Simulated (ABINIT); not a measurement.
# TaSe2 (R3m) in ABINIT: convergence with pawecutdg

Aim: find how far pawecutdg must go before the results for TaSe2 settle, at PBE. This setting moves, with any that are tied to it; all else stays.

Program: ABINIT 10.8.3 (patched build). These are calculated values, not measurements. Logs are shortened: lines on timing, memory, paths and dates and some standing lists are left out, and cuts for length are marked. The log counts tension as positive stress, the text compression.

### Step 1. The crystal as given

Symmetry: R3m, No. 160, trigonal system. Conventional cell: a = 3.472 Å, b = 3.472 Å, c = 20.218 Å, α = 90.00°, β = 90.00°, γ = 120.00°. Ta (site symmetry 3m) has 6 Se at 2.60 to 2.61 Å as nearest neighbours. Around Se (site symmetry 3m) lie 3 Ta at 2.61 Å. Around Se (site symmetry 3m) lie 3 Ta at 2.60 Å.

Measurements of this composition are mostly on another form, of space group No. 194.

### Step 2. With pawecutdg 19.6

The input, run.abi:

```
pp_dirpath "./"
pseudos "Ta.GGA_PBE-JTH.xml, Se.GGA_PBE-JTH.xml"

acell 13.2867433525 13.2867433525 13.2867433525
rprim
     0.2468914443     0.1425428418     0.9585020360
    -0.2468914443     0.1425428418     0.9585020360
     0.0000000000    -0.2850856837     0.9585020360
ntypat 2
znucl 73 34
natom 3
typat 1 2 2
xred
     0.9999379300     0.9999379300     0.9999379300
     0.5841710600     0.5841710600     0.5841710600
     0.7488910100     0.7488910100     0.7488910100

ecut 19.0
pawecutdg 19.6
pawxcdev 0

kptopt 1
ngkpt 9 9 9
nshiftk 1
shiftk 0.0 0.0 0.0

ixc 11

nband 17
occopt 6
tsmear 0.00183747

nstep 100
tolvrs 1.0e-9

iomode 3
prtwf 0
prtden 0
prteig 0
prtebands 0
enunit 1
```

Potentials or basis: JTH PAW PBE v2.0.

Command:

```console
> abinit run.abi > log 2>&1
```

It took 4.1 min on 1 thread of Arm Neoverse V2, shared host; peak memory 0.24 GiB.

The run converged. Its results:

```yaml
Free_energy: -2128.4138 eV
Pressure: 0.9 GPa
Largest_force: 0.122 eV/Å
Band_gap_on_the_k_mesh: none (metal or under the smearing width)
Valence_electrons_inside_the_program's_atomic_spheres: Ta 10.47; Se 4.00, 4.01
```

### Step 3. With pawecutdg 22.8

Edit run.abi of step 2 so:

```diff
@@ -18,3 +18,3 @@
 ecut 19.0
-pawecutdg 19.6
+pawecutdg 22.8
 pawxcdev 0
```

Potentials or basis: JTH PAW PBE v2.0.

Command:

```console
> abinit run.abi > log 2>&1
```

Run time: 4.1 min. Hardware: 1 thread of Arm Neoverse V2, shared host; peak memory 0.26 GiB.

Results (log left out):

* Free energy: -2128.4199 eV
* Pressure: 0.6 GPa
* Largest force: 0.103 eV/Å
* Band gap on the k mesh: none (metal or under the smearing width)
* Valence electrons inside the program's atomic spheres: Ta 10.48; Se 4.01

### Step 4. With pawecutdg 28.5

Edit run.abi of step 3 so:

```diff
@@ -18,3 +18,3 @@
 ecut 19.0
-pawecutdg 22.8
+pawecutdg 28.5
 pawxcdev 0
```

Command:

```console
> abinit run.abi > log 2>&1
```

It took 4.2 min on 1 thread of Arm Neoverse V2, shared host; peak memory 0.27 GiB.

The run converged. Its results:

* Free energy: -2128.4127 eV
* Pressure: 0.8 GPa
* Largest force: 0.120 eV/Å
* Band gap on the k mesh: none (metal or under the smearing width)
* Valence electrons inside the program's atomic spheres: Ta 10.48; Se 4.01

### Step 5. With pawecutdg 34.2

Edit run.abi of step 4 so:

```diff
@@ -18,3 +18,3 @@
 ecut 19.0
-pawecutdg 28.5
+pawecutdg 34.2
 pawxcdev 0
```

Command:

```console
> abinit run.abi > log 2>&1
```

It took 4.4 min on 1 thread of Arm Neoverse V2, shared host; peak memory 0.31 GiB.

It converged, with:

| Item | Value |
| --- | --- |
| Free energy | -2128.4164 eV |
| Pressure | 0.7 GPa |
| Largest force | 0.121 eV/Å |
| Band gap on the k mesh | none (metal or under the smearing width) |
| Valence electrons inside the program's atomic spheres | Ta 10.48; Se 4.01 |

### Step 6. With pawecutdg 41.8

Edit run.abi of step 5 so:

```diff
@@ -18,3 +18,3 @@
 ecut 19.0
-pawecutdg 34.2
+pawecutdg 41.8
 pawxcdev 0
```

Potentials or basis: JTH PAW PBE v2.0.

Command:

```console
> abinit run.abi > log 2>&1
```

Wall time 4.4 min (1 thread of Arm Neoverse V2, shared host); peak memory 0.36 GiB.

It converged, with:

```yaml
Free_energy: -2128.4120 eV
Pressure: 0.7 GPa
Largest_force: 0.122 eV/Å
Band_gap_on_the_k_mesh: none (metal or under the smearing width)
Valence_electrons_inside_the_program's_atomic_spheres: Ta 10.48; Se 4.00, 4.01
```

### Step 7. With pawecutdg 51.3

Edit run.abi of step 6 so:

```diff
@@ -18,3 +18,3 @@
 ecut 19.0
-pawecutdg 41.8
+pawecutdg 51.3
 pawxcdev 0
```

Command:

```console
> abinit run.abi > log 2>&1
```

Wall time 4.5 min (1 thread of Arm Neoverse V2, shared host); peak memory 0.43 GiB.

It converged, with:

* Free energy: -2128.4116 eV
* Pressure: 0.7 GPa
* Largest force: 0.121 eV/Å
* Band gap on the k mesh: none (metal or under the smearing width)
* Valence electrons inside the program's atomic spheres: Ta 10.48; Se 4.00, 4.01

### Step 8. With pawecutdg 62.7

Edit run.abi of step 7 so:

```diff
@@ -18,3 +18,3 @@
 ecut 19.0
-pawecutdg 51.3
+pawecutdg 62.7
 pawxcdev 0
```

Potentials or basis: JTH PAW PBE v2.0.

Command:

```console
> abinit run.abi > log 2>&1
```

run.abo:

```text
.Version 10.8.3 of ABINIT
 Symmetries : space group R3 m (#160); Bravais hR (rhombohedral)
================================================================================
 Values of the parameters that define the memory need of the present run
     intxc =       0    ionmov =       0      iscf =      17    lmnmax =      18
     lnmax =       6     mgfft =      54  mpssoang =       3    mqgrid =    3001
     natom =       3  nloc_mem =       2    nspden =       1   nspinor =       1
    nsppol =       1      nsym =       6    n1xccc =       1    ntypat =       2
    occopt =       6   xclevel =       2
       mpw =        1899          nfft =      157464          nkpt =          85
 PAW method is used; the additional fine FFT grid is defined by:
   mgfftf=        96    nfftf =    884736
================================================================================
================================================================================

--------------------------------------------------------------------------------
------------- Echo of variables that govern the present computation ------------
--------------------------------------------------------------------------------
 -outvars: echo values of preprocessed input variables --------
            acell      1.3286743353E+01  1.3286743353E+01  1.3286743353E+01 Bohr
              amu      1.80947900E+02  7.89600000E+01
             ecut      1.90000000E+01 Hartree
           enunit           1
                       outvar_i_n : Printing only first  50 k-points.
              ixc          11
                       outvar_i_n : Printing only first  50 k-points.
         kptrlatt        9    0    0      0    9    0      0    0    9
          kptrlen      5.90468986E+01
            natom           3
            nband          17
            ngfft          54      54      54
          ngfftdg          96      96      96
             nkpt          85
            nstep         100
             nsym           6
           ntypat           2
                       prtocc : prtvol=0, do not print more k-points.
           occopt           6
        pawecutdg      6.27000000E+01 Hartree
         pawxcdev           0
           prtden           0
        prtebands           0
           prteig           0
            prtwf           0
            rprim      2.4689144430E-01  1.4254284180E-01  9.5850203600E-01
                      -2.4689144430E-01  1.4254284180E-01  9.5850203600E-01
                       0.0000000000E+00 -2.8508568370E-01  9.5850203600E-01
          spgroup         160
           tolvrs      1.00000000E-09
           tsmear      1.83747000E-03 Hartree
            typat      1  2  2
           useylm           1
                       outvars : Printing only first  50 k-points.
           xangst     -1.1504278003E-16 -7.0306063654E-10  2.0216548678E+01
                      -1.0742771373E-17 -4.1073308197E-10  1.1810655758E+01
                       1.5742450164E-17 -5.2654841605E-10  1.5140931356E+01
            xcart     -2.1739934703E-16 -1.3285920530E-09  3.8203740212E+01
                      -2.0300895728E-17 -7.7617303577E-10  2.2318904750E+01
                       2.9748919361E-17 -9.9503229836E-10  2.8612213553E+01
[... 141 lines left out ...]
    2       0.026786156867      0.026786156867      0.026786156867
    3      -0.030006872664     -0.030006872664     -0.030006872664

 cartesian coordinates (angstrom) at end:
    1     -0.00000000000000    -0.00000000070306    20.21654867783491
    2     -0.00000000000000    -0.00000000041073    11.81065575807532
    3      0.00000000000000    -0.00000000052655    15.14093135566720

 cartesian forces (hartree/bohr) at end:
    1      0.00000000000000    -0.00000000000000    -0.00025128319208
    2     -0.00000000000000     0.00000000000000    -0.00210409444834
    3      0.00000000000000    -0.00000000000000     0.00235537764042
 frms,max,avg= 1.0561019E-03 2.3553776E-03   0.000E+00  0.000E+00  8.061E-07 h/b

 cartesian forces (eV/Angstrom) at end:
    1      0.00000000000000    -0.00000000000000    -0.01292150126765
    2     -0.00000000000000     0.00000000000000    -0.10819688677238
    3      0.00000000000000    -0.00000000000000     0.12111838804004
 frms,max,avg= 5.4306942E-02 1.2111839E-01   0.000E+00  0.000E+00  4.145E-05 e/A
 length scales= 13.286743352500 13.286743352500 13.286743352500 bohr
              =  7.031041784490  7.031041784490  7.031041784490 angstroms
 Fermi (or HOMO) energy (eV) =   0.41436   Average Vxc (eV)= -10.11777
 Eigenvalues (   eV  ) for nkpt=  85  k points:
 kpt#   1, nband= 17, wtk=  0.00137, kpt=  0.0000  0.0000  0.0000 (reduced coord)
 -67.77957  -34.22768  -34.16656  -34.16656  -13.68528  -12.29251   -5.41216   -1.55877
  -1.55877   -0.52879   -0.52879   -0.08520    0.83753    3.54581    3.54581    3.76318
   3.76324
 prteigrs : prtvol=0 or 1, do not print more k-points.

--- !EnergyTerms
iteration_state     : {dtset: 1, }
comment             : Components of total free energy in Hartree
kinetic             :  1.27662997389640E+01
hartree             :  2.39797284752812E+01
xc                  : -2.07968521816846E+01
Ewald energy        : -4.92161158235268E+01
psp_core            :  7.33558523355938E+00
local_psp           : -4.28998026269798E+01
PAW spherical_terms : -9.38651861162943E+00
internal            : -7.82176757960160E+01
'-kT*entropy'       : -8.80849011374721E-06
total_energy        : -7.82176846045061E+01
total_energy_eV     : -2.12841162703954E+03
...

--- !EnergyTermsDC
iteration_state     : {dtset: 1, }
comment             : '"Double-counting" decomposition of free energy'
band_energy         : -1.54351724518557E+01
Ewald energy        : -4.92161158235268E+01
psp_core            :  7.33558523355938E+00
xc_dc               : -3.35906005487643E+01
PAW spherical_terms :  1.26886278580754E+01
internal            : -7.82176757325120E+01
'-kT*entropy'       : -8.80849011374721E-06
total_energy_dc     : -7.82176845410021E+01
total_energy_dc_eV  : -2.12841162531151E+03
...

--- !EnergyTermsWithPAWCore
iteration_state     : {dtset: 1, }
comment             : 'Components of total free energy, including PAW core contributions'
Total energy        : -2.04651905090972E+04
Total energy DC     : -2.04651905090337E+04
Total energy (eV)   : -5.56886203540629E+05
Total energy DC (eV): -5.56886203538901E+05
...

 Cartesian components of stress tensor (hartree/bohr^3)
  sigma(1 1)= -1.47411053E-05  sigma(3 2)=  5.36855509E-13
  sigma(2 2)= -1.47411067E-05  sigma(3 1)=  0.00000000E+00
  sigma(3 3)= -4.54788392E-05  sigma(2 1)=  0.00000000E+00

-Cartesian components of stress tensor (GPa)         [Pressure=  7.3514E-01 GPa]
- sigma(1 1)= -4.33698292E-01  sigma(3 2)=  1.57948344E-08
- sigma(2 2)= -4.33698331E-01  sigma(3 1)=  0.00000000E+00
- sigma(3 3)= -1.33803364E+00  sigma(2 1)=  0.00000000E+00

== END DATASET(S) ==============================================================
================================================================================

 -outvars: echo values of variables after computation  --------
            acell      1.3286743353E+01  1.3286743353E+01  1.3286743353E+01 Bohr
           etotal     -7.8217684541E+01
            fcart      1.4478587035E-19 -1.3205033231E-19 -2.5128319208E-04
                      -7.5968138192E-19  5.5455334539E-19 -2.1040944483E-03
                       6.1489551157E-19 -4.2250301308E-19  2.3553776404E-03
            rprim      2.4689144430E-01  1.4254284180E-01  9.5850203600E-01
                      -2.4689144430E-01  1.4254284180E-01  9.5850203600E-01
                       0.0000000000E+00 -2.8508568370E-01  9.5850203600E-01
           strten     -1.4741105328E-05 -1.4741106652E-05 -4.5478839208E-05
                       5.3685550854E-13  0.0000000000E+00  0.0000000000E+00
           xangst     -1.1504278003E-16 -7.0306063654E-10  2.0216548678E+01
                      -1.0742771373E-17 -4.1073308197E-10  1.1810655758E+01
                       1.5742450164E-17 -5.2654841605E-10  1.5140931356E+01
             xred      9.9993793000E-01  9.9993793000E-01  9.9993793000E-01
                       5.8417106000E-01  5.8417106000E-01  5.8417106000E-01
                       7.4889101000E-01  7.4889101000E-01  7.4889101000E-01
 Calculation completed.
```

Wall time 4.4 min (1 thread of Arm Neoverse V2, shared host); peak memory 0.48 GiB.

Results:

```
Free energy                                           : -2128.4116 eV
Pressure                                              : 0.7 GPa
Largest force                                         : 0.121 eV/Å
Band gap on the k mesh                                : none (metal or under the smearing width)
Valence electrons inside the program's atomic spheres : Ta 10.48; Se 4.00
```

### Step 9. Summary

| pawecutdg | energy less the tightest run (meV/atom) | pressure (GPa) | largest force (eV/Å) | SCF cycles | CPU time (s) | peak memory (GiB) |
| --- | --- | --- | --- | --- | --- | --- |
| 19.6 | -0.73 | 0.95 | 0.122 | 14 | 250 | 0.24 |
| 22.8 | -2.77 | 0.58 | 0.103 | 14 | 250 | 0.26 |
| 28.5 | -0.34 | 0.80 | 0.120 | 14 | 250 | 0.27 |
| 34.2 | -1.59 | 0.75 | 0.121 | 15 | 260 | 0.31 |
| 41.8 | -0.14 | 0.70 | 0.122 | 15 | 260 | 0.36 |
| 51.3 | 0.01 | 0.73 | 0.121 | 15 | 270 | 0.43 |
| 62.7 | 0.00 | 0.74 | 0.121 | 15 | 270 | 0.48 |

Against the tightest run, the energy stays within 1 meV/atom from 41.8 on; the pressure stays within 0.1 GPa from 28.5 on; the largest force stays within 0.005 eV/Å from 28.5 on. The tightest run that finished is the yardstick and may itself not be fully converged.
